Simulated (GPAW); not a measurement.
# LiAl3 (Pm-3m) in GPAW: convergence with density grid spacing (A)

Aim: find how far density grid spacing (A) must go before the results for LiAl3 settle, at PBE. This setting moves, with any that are tied to it; all else stays.

All numbers are computed with GPAW 26.7.0; they aren't measurements. Logs are shortened: lines on timing, memory, paths and dates and some standing lists are left out, and cuts for length are marked. The log counts tension as positive stress, the text compression.

## Step 1: Starting point

It takes space group Pm-3m (No. 221, cubic). The conventional cell has a = 3.996 Å, b = 3.996 Å, c = 3.996 Å, α = 90.00°, β = 90.00°, γ = 90.00°. Al (site symmetry 4/mmm) has 8 Al at 2.83 Å and 4 Li at 2.83 Å as nearest neighbours. Li (site symmetry m-3m) is surrounded by 12 Al at 2.83 Å.

The cell comes from a database or a generator and needn't be the stable form of this composition.

## Step 2: With density grid spacing (A) 0.24

Contents of run.py:

```python
from ase import Atoms
from ase.dft.bandgap import bandgap
from ase.io import write
from ase.units import GPa
from gpaw import GPAW, PW

atoms = Atoms(['Al', 'Al', 'Al', 'Li'],
              cell=[[3.995837, 0.0, 0.0],
                    [0.0, 3.995837, 0.0],
                    [0.0, 0.0, 3.995837]],
              scaled_positions=[[0.0, 0.5, 0.5],
                                [0.5, 0.0, 0.5],
                                [0.5, 0.5, 0.0],
                                [0.0, 0.0, 0.0]],
              pbc=True)

calc = GPAW(mode=PW(800),
            h=0.24,
            xc='PBE',
            kpts={'size': (7, 7, 7), 'gamma': True},
            occupations={'name': 'fermi-dirac', 'width': 0.05},
            nbands=15,
            convergence={'density': 1e-05, 'energy': 1e-05},
            maxiter=100,
            txt='gpaw.txt')
atoms.calc = calc
energy = atoms.get_potential_energy()
forces = atoms.get_forces()
stress = atoms.get_stress()
calc.write('gs.gpw')
write('result.traj', atoms)
print(f'Energy: {energy:.6f} eV')
print('Forces (eV/A):')
print(forces.round(4))
print('Stress (GPa):', (stress / GPa).round(3))
print('Fermi level:', round(calc.get_fermi_level(), 4), 'eV')
print(f'Gap: {bandgap(calc)[0]:.4f} eV, direct: {bandgap(calc, direct=True)[0]:.4f} eV')
```

Potentials or basis: GPAW PAW data sets (gpaw-data 1.2.1), pw.

On the command line:

```
> OMP_NUM_THREADS=1 python run.py
```

Run time: 1.6 s. Hardware: 1 thread of Intel Xeon 6975P-C (Granite Rapids), shared host; peak memory 0.13 GiB.

The input was rejected before any iteration.

## Step 3: With density grid spacing (A) 0.2

Changes to run.py since step 2:

```diff
@@ -17,3 +17,3 @@
 calc = GPAW(mode=PW(800),
-            h=0.24,
+            h=0.2,
             xc='PBE',
```

Potentials or basis: GPAW PAW data sets (gpaw-data 1.2.1), pw.

On the command line:

```
> OMP_NUM_THREADS=1 python run.py
```

gpaw.txt:

```text
__  _  _
 | _ |_)|_||  |
 |__||  | ||/\| - 26.7.0

Input parameters:
  mode=PW(ecut=800.0),
  convergence={'density': 1e-05, 'energy': 1e-05},
  h=0.2,
  kpts=MonkhorstPack(size=(7, 7, 7), gamma=True),
  maxiter=100,
  nbands=15,
  occupations=Occupations(name='fermi-dirac', width=0.05),
  xc=XC(name='PBE')

Diagonalizing LCAO Hamiltonian
Converting LCAO to pw mode
   .---------.
  /|         |
 * |         |
 |Al         |
 | |  Al     |
 | .---------.
 |/    Al   /
 Li--------*

Atoms  # Å, Bohr magnetons
|   | symbol |        x |        y |        z |    initial magnetic moments |
|---|--------|----------|----------|----------|-----------------------------|
| 0 |     Al | 0.000000 | 1.997918 | 1.997918 | ( 0.0000,  0.0000,  0.0000) |
| 1 |     Al | 1.997918 | 0.000000 | 1.997918 | ( 0.0000,  0.0000,  0.0000) |
| 2 |     Al | 1.997918 | 1.997918 | 0.000000 | ( 0.0000,  0.0000,  0.0000) |
| 3 |     Li | 0.000000 | 0.000000 | 0.000000 | ( 0.0000,  0.0000,  0.0000) |

Unit cell  # Å
| periodic |        x |        y |        z |  lengths |    angles |
|----------|----------|----------|----------|----------|-----------|
|      yes | 3.995837 | 0.000000 | 0.000000 | 3.995837 | 90.000000 |
|      yes | 0.000000 | 3.995837 | 0.000000 | 3.995837 | 90.000000 |
|      yes | 0.000000 | 0.000000 | 3.995837 | 3.995837 | 90.000000 |

Number of symmetries: 48
Symmetry operations  # r_c * U_cc + t_c -> r_c
|    | kind |            matrix            |
|----|------|------------------------------|
|  0 |  E   |  1, 0, 0,  0, 1, 0,  0, 0, 1 |
|  1 |  σ   |  1, 0, 0,  0, 1, 0,  0, 0,-1 |
|  2 |  σ   |  1, 0, 0,  0, 0, 1,  0, 1, 0 |
|  3 |  C4  |  1, 0, 0,  0, 0, 1,  0,-1, 0 |
|  4 |  C4  |  1, 0, 0,  0, 0,-1,  0, 1, 0 |
|  5 |  σ   |  1, 0, 0,  0, 0,-1,  0,-1, 0 |
|  6 |  σ   |  1, 0, 0,  0,-1, 0,  0, 0, 1 |
|  7 |  C2  |  1, 0, 0,  0,-1, 0,  0, 0,-1 |
|  8 |  σ   |  0, 1, 0,  1, 0, 0,  0, 0, 1 |
|  9 |  C2  |  0, 1, 0,  1, 0, 0,  0, 0,-1 |
| 10 |  C3  |  0, 1, 0,  0, 0, 1,  1, 0, 0 |
| 11 |  S6  |  0, 1, 0,  0, 0, 1, -1, 0, 0 |
| 12 |  S6  |  0, 1, 0,  0, 0,-1,  1, 0, 0 |
| 13 |  C3  |  0, 1, 0,  0, 0,-1, -1, 0, 0 |
| 14 |  C4  |  0, 1, 0, -1, 0, 0,  0, 0, 1 |
| 15 |  S4  |  0, 1, 0, -1, 0, 0,  0, 0,-1 |
| 16 |  C3  |  0, 0, 1,  1, 0, 0,  0, 1, 0 |
| 17 |  S6  |  0, 0, 1,  1, 0, 0,  0,-1, 0 |
| 18 |  σ   |  0, 0, 1,  0, 1, 0,  1, 0, 0 |
| 19 |  C4  |  0, 0, 1,  0, 1, 0, -1, 0, 0 |
| 20 |  C2  |  0, 0, 1,  0,-1, 0,  1, 0, 0 |
| 21 |  S4  |  0, 0, 1,  0,-1, 0, -1, 0, 0 |
| 22 |  S6  |  0, 0, 1, -1, 0, 0,  0, 1, 0 |
| 23 |  C3  |  0, 0, 1, -1, 0, 0,  0,-1, 0 |
| 24 |  S6  |  0, 0,-1,  1, 0, 0,  0, 1, 0 |
| 25 |  C3  |  0, 0,-1,  1, 0, 0,  0,-1, 0 |
| 26 |  C4  |  0, 0,-1,  0, 1, 0,  1, 0, 0 |
| 27 |  σ   |  0, 0,-1,  0, 1, 0, -1, 0, 0 |
| 28 |  S4  |  0, 0,-1,  0,-1, 0,  1, 0, 0 |
| 29 |  C2  |  0, 0,-1,  0,-1, 0, -1, 0, 0 |
| 30 |  C3  |  0, 0,-1, -1, 0, 0,  0, 1, 0 |
| 31 |  S6  |  0, 0,-1, -1, 0, 0,  0,-1, 0 |
| 32 |  C4  |  0,-1, 0,  1, 0, 0,  0, 0, 1 |
| 33 |  S4  |  0,-1, 0,  1, 0, 0,  0, 0,-1 |
| 34 |  S6  |  0,-1, 0,  0, 0, 1,  1, 0, 0 |
| 35 |  C3  |  0,-1, 0,  0, 0, 1, -1, 0, 0 |
| 36 |  C3  |  0,-1, 0,  0, 0,-1,  1, 0, 0 |
| 37 |  S6  |  0,-1, 0,  0, 0,-1, -1, 0, 0 |
| 38 |  σ   |  0,-1, 0, -1, 0, 0,  0, 0, 1 |
| 39 |  C2  |  0,-1, 0, -1, 0, 0,  0, 0,-1 |
| 40 |  σ   | -1, 0, 0,  0, 1, 0,  0, 0, 1 |
| 41 |  C2  | -1, 0, 0,  0, 1, 0,  0, 0,-1 |
| 42 |  C2  | -1, 0, 0,  0, 0, 1,  0, 1, 0 |
| 43 |  S4  | -1, 0, 0,  0, 0, 1,  0,-1, 0 |
| 44 |  S4  | -1, 0, 0,  0, 0,-1,  0, 1, 0 |
| 45 |  C2  | -1, 0, 0,  0, 0,-1,  0,-1, 0 |
| 46 |  C2  | -1, 0, 0,  0,-1, 0,  0, 0, 1 |
| 47 |  i   | -1, 0, 0,  0,-1, 0,  0, 0,-1 |

BZ-sampling:
  Number of BZ points: 343
  Number of IBZ points: 20

  Monkhorst-Pack size: [7, 7, 7]
  Monkhorst-Pack shift: [0, 0, 0]

K-points  # in reciprocal-cell coordinates
|     |                                coordinates |     weight |
|-----|--------------------------------------------|------------|
|   0 | (  0.00000000,   0.00000000,   0.00000000) | 0.00291545 |
|   1 | (  0.14285714,   0.00000000,   0.00000000) | 0.01749271 |
|   2 | (  0.14285714,   0.14285714,   0.00000000) | 0.03498542 |
|   3 | (  0.14285714,   0.14285714,   0.14285714) | 0.02332362 |
|   4 | (  0.28571429,   0.00000000,   0.00000000) | 0.01749271 |
|   5 | (  0.28571429,   0.14285714,   0.00000000) | 0.06997085 |
|   6 | (  0.28571429,   0.14285714,   0.14285714) | 0.06997085 |
|   7 | (  0.28571429,   0.28571429,   0.00000000) | 0.03498542 |
|   8 | (  0.28571429,   0.28571429,   0.14285714) | 0.06997085 |
|   9 | (  0.28571429,   0.28571429,   0.28571429) | 0.02332362 |
| ... |                                            |            |
|  19 | (  0.42857143,   0.42857143,   0.42857143) | 0.02332362 |

Plane wave coefficients: 3307
Cutoff: 800.0 eV

Spin-components: 1 (collinear spins)
Bands:           15
Projectors:      18
Spin-degeneracy: 2
Datatype:        complex128

Parallelization:
  kpt:    1
  domain: 1
  band:   1

Density:
  Valence electrons: 10.0
  Components: 1
  Grid points: [20 20 20]
  Charge: 0.0  # |e|

Potential:
  Grid points: [20 20 20]

species:
  Al:
    name:    Aluminium
    Z:       13.0
    valence: 3
    core:    10
    charge:  0.0  # [|e|]
    compensation charges:
      type: gauss
      rc: 0.34  # [Å]
      lmax: 2
    cutoffs:
      filter: 1.91  # [Å]
      core: 2.36  # [Å]
    projectors
    | kind |    occ | energy [eV] | rcut [Å] |
    |------|--------|-------------|----------|
    |   3s |  2.000 |      -7.753 |    1.085 |
    |   3p |  1.000 |      -2.712 |    1.085 |
    |    s |        |      19.459 |    1.085 |
    |    p |        |      24.499 |    1.085 |
    |    d |        |       0.000 |    1.085 |

    Using partial waves for Al as LCAO basis

  Li:
    name:    Lithium
    Z:       3.0
    valence: 1
    core:    2
    charge:  0.0  # [|e|]
    compensation charges:
      type: gauss
      rc: 0.33  # [Å]
      lmax: 2
    cutoffs:
      filter: 1.91  # [Å]
      core: 2.55  # [Å]
    projectors
    | kind |    occ | energy [eV] | rcut [Å] |
    |------|--------|-------------|----------|
    |   2s |  1.000 |      -2.874 |    1.058 |
    |   2p |  0.000 |      -1.090 |    1.058 |
    |    s |        |      24.337 |    1.058 |

    Using partial waves for Li as LCAO basis

Reference energy: -20013.057615  # eV

eigensolver:
  PPCG
  Converge bands: occupied
  niter=2

density mixing:
  MSR1-Mixer
  Pratt-step length: 0.05
  Maximum mixing coefficient: 0.75
  Old densities: 10
  SVD Regularization: 0.005
  Good broyden scale: 1.0
  Trust region scale: 1.0
  Backstep threshold: 4.0
  History deletion threshold: 6.0
  Fourier metric: weight=20.0, sigma=0.015

occupation numbers:
  Fermi-Dirac:
    width: 0.0500  # eV

poisson solver:
  ecut: 6400.0  # eV

xc functional:
  name: PBE with 2 nearest neighbor stencil

convergence criteria:
- Maximum integral of absolute [dens]ity change: 1e-05 electrons / valence electron
- Maximum [total energy] change in last 3 cyles: 1e-05 eV / valence electron
- Maximum integral of absolute [eigenst]ate change: 4e-08 eV^2 / valence electron
maximum number of iterations: 100

SCF iterations
|iter     | |      energy | eigst |  dens |
|---------|-|-------------|-------|-------|
|iter:   1| |  -13.586795 | -0.31 |       |
|iter:   2| |  -13.573800 | -2.60 | -0.97 |
|iter:   3| |  -13.521888 | -2.77 | -1.00 |
|iter:   4| |  -13.521422 | -3.69 | -1.67 |
|iter:   5| |  -13.521359 | -5.28 | -2.46 |
|iter:   6| |  -13.521354c| -6.04 | -2.93 |
|iter:   7| |  -13.521354c| -8.39c| -3.93 |
|iter:   8| |  -13.521354c| -8.66c| -4.65 |
|iter:   9| |  -13.521354c| -9.30c| -5.38c|

Converged in 9 steps
Energy contributions relative to reference atoms: (reference = -20013.057615)

Energy contributions:
  Kinetic:          17.288624
  Coulomb:         -11.122493
  Zero:             -0.025504
  External:          0.000000
  Xc:              -19.656783
  Entropy:          -0.010394
  Spinorbit:         0.000000
  ----------------------------
  Free energy:     -13.526551
  Extrapolated:    -13.521354

dipole moment: (-9.143776, -9.143776, -9.143776)  # |e|*Ang

Fermi level: 5.916
Eigenvalues  # (at kpt = [0.000, 0.000, 0.000])
| band index |      eig [eV] | occ [0-2] |
|------------|---------------|-----------|
|          0 |        -4.221 |     2.000 |
|          1 |         3.826 |     2.000 |
|          2 |         3.826 |     2.000 |
|          3 |         3.826 |     2.000 |
|          4 |         5.127 |     2.000 |
|          5 |         5.127 |     2.000 |
|          6 |         7.104 |     0.000 |
|          7 |        12.188 |     0.000 |
|          8 |        12.188 |     0.000 |
|          9 |        12.188 |     0.000 |
|         10 |        13.100 |     0.000 |
|         11 |        13.100 |     0.000 |
|         12 |        13.100 |     0.000 |
|         13 |        16.209 |     0.000 |
|         14 |        16.209 |     0.000 |

No gap
No difference between direct/indirect transitions

Forces  # eV/Ang
|       x |        y |       z |
|---------|----------|---------|
| 0.00000 |  0.00000 | 0.00000 |  # Al   0
| 0.00000 | -0.00000 | 0.00000 |  # Al   1
| 0.00000 |  0.00000 | 0.00000 |  # Al   2
| 0.00000 |  0.00000 | 0.00000 |  # Li   3

Stress tensor  # eV/Ang^3
|         x |         y |         z |
|-----------|-----------|-----------|
| -0.011085 |  0.000000 |  0.000000 |
|  0.000000 | -0.011085 |  0.000000 |
|  0.000000 |  0.000000 | -0.011085 |

# Writing to gs.gpw (mode='')
```

It took 9 s on 1 thread of Intel Xeon 6975P-C (Granite Rapids), shared host; peak memory 0.17 GiB.

Results:

| Quantity | Value |
| --- | --- |
| Free energy | -13.5266 eV |
| Pressure | 1.8 GPa |
| Band gap on the k mesh | none (metal or under the smearing width) |

## Step 4: With density grid spacing (A) 0.17

Changes to run.py since step 3:

```diff
@@ -17,3 +17,3 @@
 calc = GPAW(mode=PW(800),
-            h=0.2,
+            h=0.17,
             xc='PBE',
```

On the command line:

```
> OMP_NUM_THREADS=1 python run.py
```

Run time: 13 s. Hardware: 1 thread of Intel Xeon 6975P-C (Granite Rapids), shared host; peak memory 0.17 GiB.

What came out:

```yaml
Free_energy: -13.5265 eV
Pressure: 1.8 GPa
Band_gap_on_the_k_mesh: none (metal or under the smearing width)
```

## Step 5: With density grid spacing (A) 0.15

Changes to run.py since step 4:

```diff
@@ -17,3 +17,3 @@
 calc = GPAW(mode=PW(800),
-            h=0.17,
+            h=0.15,
             xc='PBE',
```

On the command line:

```
> OMP_NUM_THREADS=1 python run.py
```

Run time: 19 s. Hardware: 1 thread of Intel Xeon 6975P-C (Granite Rapids), shared host; peak memory 0.18 GiB.

The run converged. Its results:

```yaml
Free_energy: -13.5265 eV
Pressure: 1.8 GPa
Band_gap_on_the_k_mesh: none (metal or under the smearing width)
```

## Step 6: With density grid spacing (A) 0.13

Changes to run.py since step 5:

```diff
@@ -17,3 +17,3 @@
 calc = GPAW(mode=PW(800),
-            h=0.15,
+            h=0.13,
             xc='PBE',
```

Potentials or basis: GPAW PAW data sets (gpaw-data 1.2.1), pw.

On the command line:

```
> OMP_NUM_THREADS=1 python run.py
```

It took 17 s on 1 thread of Intel Xeon 6975P-C (Granite Rapids), shared host; peak memory 0.19 GiB.

The run converged. Its results:

- Free energy: -13.5265 eV
- Pressure: 1.8 GPa
- Band gap on the k mesh: none (metal or under the smearing width)

## Step 7: With density grid spacing (A) 0.11

Changes to run.py since step 6:

```diff
@@ -17,3 +17,3 @@
 calc = GPAW(mode=PW(800),
-            h=0.13,
+            h=0.11,
             xc='PBE',
```

On the command line:

```
> OMP_NUM_THREADS=1 python run.py
```

Run time: 32 s. Hardware: 1 thread of Intel Xeon 6975P-C (Granite Rapids), shared host; peak memory 0.24 GiB.

Results (log left out):

| Item | Value |
| --- | --- |
| Free energy | -13.5265 eV |
| Pressure | 1.8 GPa |
| Band gap on the k mesh | none (metal or under the smearing width) |

## Step 8: With density grid spacing (A) 0.09

Changes to run.py since step 7:

```diff
@@ -17,3 +17,3 @@
 calc = GPAW(mode=PW(800),
-            h=0.11,
+            h=0.09,
             xc='PBE',
```

On the command line:

```
> OMP_NUM_THREADS=1 python run.py
```

Run time: 37 s. Hardware: 1 thread of Intel Xeon 6975P-C (Granite Rapids), shared host; peak memory 0.28 GiB.

It converged, with:

```
Free energy            : -13.5265 eV
Pressure               : 1.8 GPa
Band gap on the k mesh : none (metal or under the smearing width)
```

## Step 9: Summary

```csv
density grid spacing (A),"energy less the tightest run, at zero smearing (meV/atom)",SCF cycles,CPU time (s),peak memory (GiB)
0.24,refused,-,-,-
0.2,0.00,9,8.2,0.17
0.17,0.00,9,10,0.17
0.15,0.00,9,14,0.18
0.13,0.00,9,13,0.19
0.11,0.00,9,25,0.24
0.09,0.00,9,32,0.28
```

Against the tightest run, the energy stays within 1 meV/atom from 0.2 on. The tightest run that finished is the yardstick and may itself not be fully converged.
